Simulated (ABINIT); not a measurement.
# LiMoO2 (R-3m) in ABINIT: reference runs

How does LiMoO2 come out in PBE? The cell is run as given and disturbed.

All numbers are computed with ABINIT 10.8.3 (patched build); they aren't measurements. Logs are shortened: lines on timing, memory, paths and dates and some standing lists are left out, and cuts for length are marked. The log counts tension as positive stress, the text compression.

### 1 Starting point

It takes space group R-3m (No. 166, trigonal). The conventional cell has a = 2.769 Å, b = 2.769 Å, c = 16.050 Å, α = 90.00°, β = 90.00°, γ = 120.00°. Around Mo (site symmetry -3m) lie 6 O at 2.12 Å. O (site symmetry 3m) is surrounded by 3 Li at 2.05 Å and 3 Mo at 2.12 Å. Li (site symmetry -3m) has 6 O at 2.05 Å as nearest neighbours.

The cell comes from a database or a generator and needn't be the stable form of this composition.

### 2 Single point, PBE

The input, run.abi:

```
pp_dirpath "./"
pseudos "Mo.GGA_PBE-JTH.xml, O.GGA_PBE-JTH.xml, Li.GGA_PBE-JTH.xml"

structure "poscar:POSCAR"
natom 4

ecut 625.861884 eV
pawecutdg 45.0

kptopt 1
ngkpt 11 11 11
nshiftk 1
shiftk 0.0 0.0 0.0

ixc 11

nband 19
occopt 3
tsmear 0.05 eV

nstep 100
tolvrs 1.0e-9

iomode 3
prtwf 0
prtden 0
prteig 0
prtebands 0
enunit 2
```

The input, POSCAR:

```
LiMoO2
1.0
    1.3846350788      0.7994194355      5.3498341490
   -1.3846350788      0.7994194355      5.3498341490
    0.0000000000     -1.5988388710      5.3498341490
Mo O Li
1 2 1
Direct
    0.0000000000      0.0000000000      0.0000000000  Mo
    0.7536067900      0.7536067900      0.7536067900  O
    0.2463932100      0.2463932100      0.2463932100  O
    0.5000000000      0.5000000000      0.5000000000  Li
```

Potentials or basis: JTH PAW PBE v2.0.

The run is started by

```bash
$ abinit run.abi > log 2>&1
```

run.abo:

```text
.Version 10.8.3 of ABINIT
 Symmetries : space group R-3 m (#166); Bravais hR (rhombohedral)
================================================================================
 Values of the parameters that define the memory need of the present run
     intxc =       0    ionmov =       0      iscf =      17    lmnmax =      18
     lnmax =       6     mgfft =      48  mpssoang =       3    mqgrid =    3001
     natom =       4  nloc_mem =       2    nspden =       1   nspinor =       1
    nsppol =       1      nsym =      12    n1xccc =       1    ntypat =       3
    occopt =       3   xclevel =       2
       mpw =        1288          nfft =      110592          nkpt =         146
 PAW method is used; the additional fine FFT grid is defined by:
   mgfftf=        64    nfftf =    262144
================================================================================
================================================================================

--------------------------------------------------------------------------------
------------- Echo of variables that govern the present computation ------------
--------------------------------------------------------------------------------
 -outvars: echo values of preprocessed input variables --------
            acell      1.0000000000E+00  1.0000000000E+00  1.0000000000E+00 Bohr
              amu      9.59400000E+01  1.59994000E+01  6.94100000E+00
             ecut      2.30000000E+01 Hartree
           enunit           2
                       outvar_i_n : Printing only first  50 k-points.
              ixc          11
                       outvar_i_n : Printing only first  50 k-points.
         kptrlatt       11    0    0      0   11    0      0    0   11
          kptrlen      5.75647838E+01
            natom           4
            nband          19
            ngfft          48      48      48
          ngfftdg          64      64      64
             nkpt         146
            nstep         100
             nsym          12
           ntypat           3
                       prtocc : prtvol=0, do not print more k-points.
           occopt           3
        pawecutdg      4.50000000E+01 Hartree
         pawxcdev           0
           prtden           0
        prtebands           0
           prteig           0
            prtwf           0
            rprim      2.6165810833E+00  1.5106837928E+00  1.0109721361E+01
                      -2.6165810833E+00  1.5106837928E+00  1.0109721361E+01
                       0.0000000000E+00 -3.0213675856E+00  1.0109721361E+01
          spgroup         166
           tolvrs      1.00000000E-09
           tsmear      1.83746611E-03 Hartree
            typat      1  2  2  3
           useylm           1
                       outvars : Printing only first  50 k-points.
           xangst      0.0000000000E+00  0.0000000000E+00  0.0000000000E+00
                      -2.3852410582E-17 -5.0526264331E-17  1.2095014020E+01
                      -1.4578933047E-17 -8.2242079943E-18  3.9544884268E+00
                       4.0638257391E-17 -2.8747558288E-17  8.0247512235E+00
            xcart      0.0000000000E+00  0.0000000000E+00  0.0000000000E+00
                      -4.5074523443E-17 -9.5480801751E-17  2.2856263987E+01
                      -2.7550190667E-17 -1.5541500712E-17  7.4729000948E+00
                       7.6795176704E-17 -5.4325011953E-17  1.5164582041E+01
             xred      0.0000000000E+00  0.0000000000E+00  0.0000000000E+00
                       7.5360679000E-01  7.5360679000E-01  7.5360679000E-01
                       2.4639321000E-01  2.4639321000E-01  2.4639321000E-01
                       5.0000000000E-01  5.0000000000E-01  5.0000000000E-01
            znucl       42.00000    8.00000    3.00000

================================================================================

 chkinp: Checking input parameters for consistency.

================================================================================
== DATASET  1 ==================================================================

--- !DatasetInfo
iteration_state: {dtset: 1, }
dimensions: {natom: 4, nkpt: 146, mband: 19, nsppol: 1, nspinor: 1, nspden: 1, mpw: 1288, }
cutoff_energies: {ecut:  23.0, pawecutdg:  45.0, }
electrons: {nelect:   2.90000000E+01, charge:   0.00000000E+00, occopt:   3.00000000E+00, tsmear:   1.83746611E-03, }
meta: {optdriver: 0, ionmov: 0, optcell: 0, iscf: 17, paral_kgb: 0, }
...

 Exchange-correlation functional for the present dataset will be:
  GGA: Perdew-Burke-Ernzerhof functional - ixc=11
  J.P.Perdew, K.Burke, M.Ernzerhof, PRL 77, 3865 (1996)

[... 106 lines left out ...]
force_length_stats: {min:   0.00000000E+00, max:   5.73332874E-04, mean:   2.86666437E-04, }
...

 Integrated electronic density in atomic spheres:
 ------------------------------------------------
 Atom  Sphere_radius  Integrated_density
    1        2.20740         11.31812170
    2        1.41465          4.57697563
    3        1.41465          4.57697563
    4        1.60265          2.10131610

================================================================================

 ----iterations are completed or convergence reached----

 Mean square residual over all n,k,spin=   42.820E-08; max=  81.032E-05
 reduced coordinates (array xred) for    4 atoms
       0.000000000000      0.000000000000      0.000000000000
       0.753606790000      0.753606790000      0.753606790000
       0.246393210000      0.246393210000      0.246393210000
       0.500000000000      0.500000000000      0.500000000000
 rms dE/dt=  4.0986E-03; max dE/dt=  5.7962E-03; dE/dt below (all hartree)
    1       0.000000000000      0.000000000000      0.000000000000
    2       0.005796235601      0.005796235601      0.005796235601
    3      -0.005796235601     -0.005796235601     -0.005796235601
    4       0.000000000000      0.000000000000      0.000000000000

 cartesian coordinates (angstrom) at end:
    1      0.00000000000000     0.00000000000000     0.00000000000000
    2     -0.00000000000000    -0.00000000000000    12.09501402018081
    3     -0.00000000000000    -0.00000000000000     3.95448842681919
    4      0.00000000000000    -0.00000000000000     8.02475122350000

 cartesian forces (hartree/bohr) at end:
    1     -0.00000000000000    -0.00000000000000    -0.00000000000000
    2     -0.00000000000000     0.00000000000000    -0.00057333287380
    3      0.00000000000000    -0.00000000000000     0.00057333287380
    4     -0.00000000000000    -0.00000000000000    -0.00000000000000
 frms,max,avg= 2.3406217E-04 5.7333287E-04   0.000E+00  0.000E+00  0.000E+00 h/b

 cartesian forces (eV/Angstrom) at end:
    1     -0.00000000000000    -0.00000000000000    -0.00000000000000
    2     -0.00000000000000     0.00000000000000    -0.02948196174286
    3      0.00000000000000    -0.00000000000000     0.02948196174286
    4     -0.00000000000000    -0.00000000000000    -0.00000000000000
 frms,max,avg= 1.2035960E-02 2.9481962E-02   0.000E+00  0.000E+00  0.000E+00 e/A
 length scales=  1.000000000000  1.000000000000  1.000000000000 bohr
              =  0.529177210544  0.529177210544  0.529177210544 angstroms
 Fermi (or HOMO) energy (hartree) =   0.34218   Average Vxc (hartree)=  -0.43340
 Eigenvalues (hartree) for nkpt= 146  k points:
 kpt#   1, nband= 19, wtk=  0.00075, kpt=  0.0000  0.0000  0.0000 (reduced coord)
  -1.94154   -1.31898   -0.99376   -0.96506   -0.96506   -0.40691   -0.36529    0.04391
   0.15510    0.15510    0.19469    0.23609    0.23609    0.27554    0.32290    0.32290
   0.44460    0.44460    0.49995
      occupation numbers for kpt#   1
   2.00000    2.00000    2.00000    2.00000    2.00000    2.00000    2.00000    2.00000
   2.00000    2.00000    2.00000    2.00000    2.00000    2.00000    1.99994    1.99994
   0.00000    0.00000    0.00000
 prteigrs : prtvol=0 or 1, do not print more k-points.

 Fermi (or HOMO) energy (eV) =   9.31119   Average Vxc (eV)= -11.79350
 Eigenvalues (   eV  ) for nkpt= 146  k points:
 kpt#   1, nband= 19, wtk=  0.00075, kpt=  0.0000  0.0000  0.0000 (reduced coord)
 -52.83187  -35.89134  -27.04171  -26.26070  -26.26070  -11.07253   -9.93994    1.19498
   4.22047    4.22047    5.29784    6.42443    6.42443    7.49795    8.78651    8.78651
  12.09826   12.09826   13.60435
 prteigrs : prtvol=0 or 1, do not print more k-points.

--- !EnergyTerms
iteration_state     : {dtset: 1, }
comment             : Components of total free energy in Hartree
kinetic             :  2.66206278671740E+01
hartree             :  2.44236495977418E+01
xc                  : -1.04898626443387E+01
Ewald energy        : -8.33497318628557E+01
psp_core            :  5.15409879942771E+00
local_psp           : -7.78097155222260E+01
PAW spherical_terms :  6.66932519752217E+00
internal            : -1.08781608567555E+02
'-kT*entropy'       : -2.59911493947259E-04
total_energy        : -1.08781868479049E+02
total_energy_eV     : -2.96010543974290E+03
...

--- !EnergyTermsDC
iteration_state     : {dtset: 1, }
comment             : '"Double-counting" decomposition of free energy'
band_energy         : -1.13815158721358E+01
Ewald energy        : -8.33497318628557E+01
psp_core            :  5.15409879942771E+00
xc_dc               : -2.12653419032995E+01
PAW spherical_terms :  2.06088328898372E+00
internal            : -1.08781607549880E+02
'-kT*entropy'       : -2.59911493947259E-04
total_energy_dc     : -1.08781867461373E+02
total_energy_dc_eV  : -2.96010541205055E+03
...

--- !EnergyTermsWithPAWCore
iteration_state     : {dtset: 1, }
comment             : 'Components of total free energy, including PAW core contributions'
Total energy        : -4.20718109065983E+03
Total energy DC     : -4.20718108964215E+03
Total energy (eV)   : -1.14483229664732E+05
Total energy DC (eV): -1.14483229637040E+05
...

 Cartesian components of stress tensor (hartree/bohr^3)
  sigma(1 1)= -1.54922352E-04  sigma(3 2)=  0.00000000E+00
  sigma(2 2)= -1.54922353E-04  sigma(3 1)=  0.00000000E+00
  sigma(3 3)= -1.21052833E-04  sigma(2 1)=  0.00000000E+00

-Cartesian components of stress tensor (GPa)         [Pressure=  4.2258E+00 GPa]
- sigma(1 1)= -4.55797295E+00  sigma(3 2)=  0.00000000E+00
- sigma(2 2)= -4.55797299E+00  sigma(3 1)=  0.00000000E+00
- sigma(3 3)= -3.56149730E+00  sigma(2 1)=  0.00000000E+00

== END DATASET(S) ==============================================================
================================================================================

 -outvars: echo values of variables after computation  --------
            acell      1.0000000000E+00  1.0000000000E+00  1.0000000000E+00 Bohr
           etotal     -1.0878186746E+02
            fcart     -0.0000000000E+00 -0.0000000000E+00 -0.0000000000E+00
                      -8.2243657782E-20  1.0605346642E-19 -5.7333287380E-04
                       8.2243657782E-20 -1.0605346642E-19  5.7333287380E-04
                      -0.0000000000E+00 -0.0000000000E+00 -0.0000000000E+00
            rprim      2.6165810833E+00  1.5106837928E+00  1.0109721361E+01
                      -2.6165810833E+00  1.5106837928E+00  1.0109721361E+01
                       0.0000000000E+00 -3.0213675856E+00  1.0109721361E+01
           strten     -1.5492235182E-04 -1.5492235318E-04 -1.2105283286E-04
                       0.0000000000E+00  0.0000000000E+00  0.0000000000E+00
           xangst      0.0000000000E+00  0.0000000000E+00  0.0000000000E+00
                      -2.3852410582E-17 -5.0526264331E-17  1.2095014020E+01
                      -1.4578933047E-17 -8.2242079943E-18  3.9544884268E+00
                       4.0638257391E-17 -2.8747558288E-17  8.0247512235E+00
             xred      0.0000000000E+00  0.0000000000E+00  0.0000000000E+00
                       7.5360679000E-01  7.5360679000E-01  7.5360679000E-01
                       2.4639321000E-01  2.4639321000E-01  2.4639321000E-01
                       5.0000000000E-01  5.0000000000E-01  5.0000000000E-01
 Calculation completed.
```

Wall time 6.8 min (1 thread of Arm Neoverse V1, shared host); peak memory 0.29 GiB.

Results:

```yaml
Free_energy: -2960.1054 eV
Pressure: 4.2 GPa
Largest_force: 0.029 eV/Å
Band_gap_on_the_k_mesh: none (metal or under the smearing width)
Valence_electrons_inside_the_program's_atomic_spheres: Mo 11.32; O 4.58; Li 2.10
```

Forces on the atoms (eV/Å):
```
Mo   0.000  0.000  0.000
O    0.000  0.000 -0.029
O    0.000  0.000  0.029
Li   0.000  0.000  0.000
```

Caveat: an odd number of electrons without spin polarisation forces a metal; a magnetic or distorted state may lie lower.

(Continued in part 2 of 2.)
